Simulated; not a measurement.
# Deforming CaPb3

```xyz
4
Lattice="4.8910 0.0000 0.0000 0.0000 4.8910 0.0000 0.0000 0.0000 4.8910" Properties=species:S:1:pos:R:3 pbc="T T T"
Ca    0.0000    0.0000    0.0000
Pb    0.0000    2.4455    2.4455
Pb    2.4455    0.0000    2.4455
Pb    2.4455    2.4455    0.0000
```

Atoms are numbered in the order listed.

The cell is COD entry 5910096, as deposited and not checked against the literature; nothing was relaxed. It is an old determination, and later ones may differ.

No spin–orbit coupling, which matters for the heavy atoms here.

The calculation used an electronic-structure code, DFT, LDA, all-electron PAW with datasets made for the crystal, scalar-relativistic.

Sampling and basis: a Γ-centred 7×7×7 k mesh, Fermi–Dirac smearing of 0.03 eV, cutoff 260 eV (chosen by the program for this cell), no spin polarisation.

The unchanged cell is at -2.37 GPa.

In a metal, stresses and small energies carry noise from the k mesh.

x, y and z are the Cartesian axes of the cell as listed; fractional coordinates follow a strain, and an engineering shear is twice the off-diagonal strain component.

(1) With this change (equal xy, yz and zx engineering shear strains of -2 %), what becomes of the energy and stress?

(2) With this change (equal xy, yz and zx engineering shear strains of -1 %), what becomes of the energy and stress?

(3) With this change (equal xy, yz and zx engineering shear strains of +1 %), what becomes of the energy and stress?

With equal xy, yz and zx engineering shear strains of +2 %: energy change +2 meV/atom; stress change (xx, yy, zz, yz, xz, xy) 0.04, 0.04, 0.04, -0.36, -0.36, -0.36 GPa, compression positive.

Results:

(1) Energy change +2 meV/atom; stress change (xx, yy, zz, yz, xz, xy) 0.04, 0.04, 0.04, 0.31, 0.31, 0.31 GPa, compression positive.

(2) Energy change under 1 meV/atom; stress change (xx, yy, zz, yz, xz, xy) 0.01, 0.01, 0.01, 0.16, 0.16, 0.16 GPa, compression positive.

(3) Energy change under 1 meV/atom; stress change (xx, yy, zz, yz, xz, xy) 0.01, 0.01, 0.01, -0.18, -0.18, -0.18 GPa, compression positive.

Run times: 4 timed runs behind this (inputs of 4 atoms) took 21 s of wall time each, on one thread of Arm Neoverse V1 or Intel Xeon Platinum 8488C (Sapphire Rapids). Launch command: `dft run input.yaml --threads 1 --pin off --max-ram 4096MiB --backend cpu --events-out ev --progress --plain --runs-dir out`. The hosts were shared with other jobs. The program was a development build.
